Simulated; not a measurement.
## SrAl2S4 — 27Al NMR of the central transition

Cell: a computed structure from the Materials Project (it need not be an observed phase), taken as it stands.

Space group Cccm (No. 66); a = 5.9309, b = 10.5462, c = 10.5869 Å.

```
site  Wyckoff  site symmetry       x       y       z
  Sr       4b            222  0.5000  0.0000  0.7500
  Al       8l            ..m  0.5011  0.7394  0.5000
  S7       8l            ..m  0.2659  0.9108  0.5000
 S11       8k            ..2  0.2500  0.7500  0.8389
```

One atom of each set is listed; the run and its k-mesh use a cell of 14 atoms with edges of 6.05, 6.05, 10.59 Å.

The numbers come from a DFT calculation (r2SCAN, plane waves and PAW, scalar-relativistic, 500 eV cutoff, Γ-centred 6×6×3 k-points, Fermi–Dirac smearing 0.02 eV).

27Al has I = 5/2 and Q = 146.6 mb (Pyykkö 2018); at 7.05 T its Larmor frequency is ν₀ = 78.3 MHz. Only the quadrupole interaction is simulated: positions count from each site's isotropic chemical shift, and J coupling is left out, as are shift anisotropy and dipolar coupling, which fast spinning averages.

(1) Simulate the second-order pattern (fast magic-angle spinning, Gaussian broadening 0.2 kHz) of site Al (4 S at 2.24–2.28 Å).

Results:

(1) The calculation gives C_Q = -4.60 MHz and η = 0.27, so ν_Q = 0.690 MHz and the centre of gravity lies at -21.2 ppm (-1.66 kHz).

(offset (kHz), height): (-4.301, 0), (-4.192, 1), (-4.084, 4), (-3.975, 7), (-3.867, 8), (-3.758, 8), (-3.650, 8), (-3.541, 9), (-3.432, 9), (-3.324, 9), (-3.215, 9), (-3.107, 10), (-2.998, 13), (-2.889, 25), (-2.781, 39), (-2.672, 48), (-2.564, 56), (-2.455, 74), (-2.346, 90), (-2.238, 84), (-2.129, 71), (-2.021, 64), (-1.912, 61), (-1.804, 59), (-1.695, 59), (-1.586, 59), (-1.478, 61), (-1.369, 63), (-1.261, 67), (-1.152, 75), (-1.043, 89), (-0.935, 100), (-0.826, 90), (-0.718, 75), (-0.609, 66), (-0.501, 59), (-0.392, 46), (-0.283, 21), (-0.175, 4), (-0.066, 0)

With these PAW files V_zz is typically within 2 to 3 % of all-electron values, but misses above 10 % occur on Al.

The run behind this (14 atoms in its input) took 84 s on one thread of Arm Neoverse V1. The command was `dft run input.yaml --threads 1 --pin off --max-ram 2560MiB --backend cpu --events-out ev --progress --plain --runs-dir out`. The host was shared with other jobs. The program was a development build.
